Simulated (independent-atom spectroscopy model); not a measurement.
Photoelectron survey of ZrAu₂

Material: ZrAu₂, density 14.326 g/cm³ (from a DFT-relaxed cell). Simulated survey. Each area is atoms × Dirac-Hartree-Slater cross section × dipole angular factor (unpolarised light) × TPP-2M mean free path, with flat transmission and tabulated elemental binding energies, so there are no chemical shifts. The TPP-2M gap parameter is set to 0, which shortens the paths if the solid is an insulator. At this photon energy non-dipole terms are ignored and TPP-2M is extrapolated. Listed are full shells bound by more than 14 eV, with kinetic energy above 150 eV and area above 1 % of the strongest (a doublet is listed only if both partners pass the cuts on binding and kinetic energy, and then whole if its stronger partner passes 1 %); Auger lines and the 2s levels of N, O and F are left out, and shallow levels are bands in real solids.

Conditions: photon energy 9251.7 eV, 54.7° between source and analyser.

| binding energy (eV) | assignment | relative intensity |
| --- | --- | --- |
| 57.2 | Au 5p3/2 | 5.2 |
| 74.2 | Au 5p1/2 | 3.2 |
| 83.9 | Au 4f7/2 | 1.8 |
| 87.6 | Au 4f5/2 | 1.5 |
| 107.2 | Au 5s | 3.3 |
| 329.8 | Zr 3p3/2 | 3.9 |
| 335.1 | Au 4d5/2 | 19.0 |
| 343.5 | Zr 3p1/2 | 2.2 |
| 353.2 | Au 4d3/2 | 14.6 |
| 430.3 | Zr 3s | 4.7 |
| 546.3 | Au 4p3/2 | 29.5 |
| 642.7 | Au 4p1/2 | 17.3 |
| 762.1 | Au 4s | 15.1 |
| 2206.0 | Au 3d5/2 | 77.2 |
| 2223.0 | Zr 2p3/2 | 21.3 |
| 2291.0 | Au 3d3/2 | 58.5 |
| 2307.0 | Zr 2p1/2 | 12.0 |
| 2532.0 | Zr 2s | 21.4 |
| 2743.0 | Au 3p3/2 | 100.0 |
| 3148.0 | Au 3p1/2 | 54.4 |
| 3425.0 | Au 3s | 40.3 |

Question: How do the shares of the listed intensity compare with the atomic fractions?

Answer: Au: 87.1 % of the intensity, 66.7 % of the atoms; Zr: 12.9 % of the intensity, 33.3 % of the atoms. Subshell cross sections and mean free paths differ from peak to peak.
